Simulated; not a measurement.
AlGaAs$_{2}$: clamped-ion strain scan

Computed with DFT PBEsol, scalar-relativistic, plane waves, PAW. The runs took a 420 eV cutoff, a Γ-centred 12×12×12 mesh and Gaussian smearing (0.05 eV). No spin polarisation. Energies are free energies at this smearing, counted from the undisturbed cell; pressure is positive in compression.

Reference structure (relaxed at this level; it needn't be the usual structure):

```yaml
crystal:
  lattice:
    - [2.00427, 1.15717, 6.54431]
    - [-2.00427, 1.15717, 6.54431]
    - [0.00000, -2.31433, 6.54431]
  atoms:
    - { symbol: Al, position: [0.99977, 0.99977, 0.99977] }
    - { symbol: Ga, position: [0.50013, 0.50013, 0.50013] }
    - { symbol: As, position: [0.12500, 0.12500, 0.12500] }
    - { symbol: As, position: [0.62509, 0.62509, 0.62509] }
```

The cell is strained by ε times the Voigt pattern (0, 0, 0, 0, 0, 1) (xx, yy, zz, yz, xz, xy; engineering shear) with fractional coordinates fixed.

```csv
ε,ΔE (meV/atom),"stress summed along the pattern (GPa, tension positive)",pressure (GPa),gap on the mesh (eV)
-0.0600,15.3,-3.58,0.2,0.66
-0.0300,3.8,-1.79,0.0,?
0.0000,0.0,0.00,0.0,0.82
0.0150,1.0,0.89,0.0,0.78
0.0450,8.6,2.68,0.1,0.70
```

Question: Give the withheld values.

Answer: gap on the mesh (eV) at ε = -0.0300: 0.75.

Cost: 5 runs of about 4.5 core-minutes in all, on AMD EPYC 9R45 (Zen 5) (shared hosts).